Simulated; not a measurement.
Choice of functional: Hf

```
Hf
1.0
     0.00000    2.22000    2.22000
     2.22000    0.00000    2.22000
     2.22000    2.22000    0.00000
Hf
1
Direct
  0.00000 0.00000 0.00000
```

The cell is COD entry 1534929, as deposited and not checked against the literature; nothing was relaxed.

Spin–orbit coupling is left out, though it moves levels of the heavy atoms by tenths of an eV or more.

One fixed cell is solved with several functionals by all-electron LAPW, scalar-relativistically. A positive pressure means that the functional wants a larger cell.

The runs use a Γ-centred 16×16×16 k mesh, Fermi–Dirac smearing of 0.03 eV, basis error target 0.25 meV/atom, no spin polarisation.

Q: Order the settings by the pressure that they give at this fixed cell, lowest first.
A. PBE
B. r²SCAN
C. PBEsol
D. LDA

A: D (-5.74 GPa), C (-1.60 GPa), B (2.80 GPa), A (3.18 GPa).

```csv
setting,P (GPa),"lowest level at Γ above −25 eV, from the valence-band top or, without a gap, the Fermi level (eV)"
PBE,3.18,-11.63
LDA,-5.74,-11.67
PBEsol,-1.60,-11.61
r²SCAN,2.80,-11.87
```

Time and hardware: 4 timed runs behind this took 24 to 30 s of wall time each, on one thread of Arm Neoverse V1 (where recorded). Launch command: `dft run input.yaml --threads 1 --pin off --max-ram 2048MiB --backend cpu --events-out ev --progress --plain --runs-dir out`. Some hosts were shared, so the times are rough. The program was a development build.
